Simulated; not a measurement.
What does this script print? It uses the Python package of the program (0.2.0).

The script reads `zrmo2.xyz`:
```text
6
Lattice="0.0 3.79 3.79 3.79 0.0 3.79 3.79 3.79 0.0" Properties=species:S:1:pos:R:3 pbc="T T T"
Zr    0.00000000    0.00000000    0.00000000
Zr    1.89500000    1.89500000    1.89500000
Mo    4.73750000    4.73750000    4.73750000
Mo    4.73750000    2.84250000    2.84250000
Mo    2.84250000    2.84250000    4.73750000
Mo    2.84250000    4.73750000    2.84250000
```

`restart_zrmo2.py`
```python
"""Two stages for ZrMo2: converge the density, then read it back for bands."""

from dataclasses import dataclass
import argparse

import dft as az


@dataclass
class Settings:
    xc: str = "PBEsol"
    cutoff: int = 470
    k_density: float = 3.8
    filling: str = "Marzari-Vanderbilt"
    smearing_width: float = 0.1


opts = Settings()


def main() -> None:
    crystal = az.Crystal.from_extxyz("zrmo2.xyz")

    parser = argparse.ArgumentParser()
    parser.add_argument("stage", choices=["scf", "bands"])
    stage = parser.parse_args().stage
    calculation = (
        crystal.calculation()
        .functional(opts.xc)
        .basis(opts.cutoff)
        .kpoints(density=opts.k_density)
        .occupations(opts.filling, width=opts.smearing_width)
    )
    if stage == "scf":
        summary = calculation.checkpoint(write="ground.run").run(threads=1, backend="cpu").report
        print(f"F = {summary['free_energy_ev']:.5f} eV after {summary['n_iterations']} iterations, saved")
    else:
        points = {"K": (0.375, 0.375, 0.75), "G": (0.0, 0.0, 0.0), "L": (0.5, 0.5, 0.5), "W": (0.5, 0.25, 0.75), "X": (0.5, 0.0, 0.5)}
        done = calculation.checkpoint(read="ground.run", post_process_only=True).band_structure(list(points.values()), intervals=1).run(threads=1, backend="cpu")
        bands = done.band_structure()
        for label, levels in zip(points, bands.channels[0].eigenvalues_ev - bands.fermi_energy_ev):
            print(f"{label:3s}", " ".join(f"{e:7.3f}" for e in levels if abs(e) < 6))


if __name__ == "__main__":
    main()
```

```console
$ python restart_zrmo2.py scf
F = -27847.90889 eV after 6 iterations, saved
```

```console
$ python restart_zrmo2.py bands
K    -3.961  -3.538  -3.299  -3.276  -2.827  -2.342  -2.281  -2.174  -2.172  -1.919  -1.526  -1.480  -1.416  -1.218  -0.797  -0.479  -0.313   0.317   0.740   0.747   1.820   2.157   2.562   2.668
G    -5.253  -3.893  -3.893  -3.893  -2.694  -2.694  -2.694  -2.430  -2.430  -0.537  -0.537   0.377   0.377   0.377   0.800   0.800   0.800   1.332   1.332   1.809   1.809   1.809   3.312
L    -4.844  -3.933  -3.729  -3.187  -3.187  -3.109  -2.187  -2.187  -1.501  -1.501  -1.443  -1.276  -1.276  -0.910  -0.910  -0.819   1.372   1.372   1.467   1.467   1.505   1.505   1.590   2.058
W    -3.518  -3.518  -3.410  -3.410  -2.643  -2.643  -2.384  -2.384  -1.879  -1.879  -1.696  -1.696  -0.920  -0.920  -0.759  -0.759  -0.228  -0.228   0.691   0.691   2.276   2.276   2.374   2.374
X    -3.842  -3.842  -3.017  -3.017  -2.701  -2.701  -2.498  -2.498  -1.595  -1.595  -1.256  -1.256  -1.176  -1.176  -0.976  -0.976  -0.493  -0.493   1.415   1.415   1.694   1.694   1.729   1.729
```

Total energies depend on the potentials; only differences at equal settings carry meaning. A total without «per atom» is that of the cell as typed. The computed bands are complete only to about 1.7 eV above the Fermi level. The structure is a deposited one; some such entries were measured under pressure or heat, so a shift against it needn't be the functional's error alone. Gaps and levels are Kohn-Sham values on a finite set of k-points, without spin-orbit coupling. Wall time of the script: 10 s on 1 thread of Arm Neoverse V2 (shared host), peak memory 0.45 GiB.
